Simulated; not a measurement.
ScBO₃: do energies and stresses tell the same story?

The calculation used DFT PBE, scalar-relativistic, plane waves, PAW.

Plane waves to 420 eV, a k mesh through Γ of 6×6×6 on the computed 10-atom cell and Gaussian smearing (0.02 eV); no spin polarisation.

Relaxed cell: R-3c, a = 4.793 Å, b = 4.793 Å, c = 15.463 Å, α = 90.00°, β = 90.00°, γ = 120.00°, 10 atoms in the primitive cell. Whether it is the stable form of this composition wasn't checked.

Energies at zero smearing and pressures from the stress tensor, at volumes with shape and atoms relaxed:
```tsv
V (Å³/atom)	E − E(first) (meV/atom)	P (GPa)
9.022	0.00	25.78
9.330	-41.58	17.77
9.637	-68.94	10.92
9.945	-84.09	5.05
10.253	-88.84	0.02
10.560	-84.73	-4.28
10.868	-73.00	-7.93
11.278	-47.47	-11.91
```

Check P = −dE/dV between neighbouring volumes, and get the bulk modulus from the pressures alone.

With 1 eV/Å³ = 160.2 GPa:
```json
{"middle V (Å³/atom)": "9.176", "−ΔE/ΔV (GPa)": "21.661", "mean P (GPa)": "21.778"}
{"middle V (Å³/atom)": "9.484", "−ΔE/ΔV (GPa)": "14.250", "mean P (GPa)": "14.345"}
{"middle V (Å³/atom)": "9.791", "−ΔE/ΔV (GPa)": "7.893", "mean P (GPa)": "7.982"}
{"middle V (Å³/atom)": "10.099", "−ΔE/ΔV (GPa)": "2.472", "mean P (GPa)": "2.536"}
{"middle V (Å³/atom)": "10.406", "−ΔE/ΔV (GPa)": "-2.140", "mean P (GPa)": "-2.129"}
{"middle V (Å³/atom)": "10.714", "−ΔE/ΔV (GPa)": "-6.110", "mean P (GPa)": "-6.103"}
{"middle V (Å³/atom)": "11.073", "−ΔE/ΔV (GPa)": "-9.975", "mean P (GPa)": "-9.917"}
```

The two differ by 0.12 GPa at most. The mean of two end pressures misses the average over a step by about ΔV² P″/12, up to 0.10 GPa here; with that taken off 0.04 GPa remains, from the finite cutoff, the mesh or the relaxation's tolerance. Around V = 10.253 Å³/atom, the two neighbours give B = −V ΔP/ΔV = 10.253 × 9.33 / 0.615 = 155.5 GPa, against B0 = 153.6 GPa from the Birch–Murnaghan fit of the energies.

Cost: 9 runs of about 7.6 core-minutes in all, on Arm Neoverse V2 (shared hosts).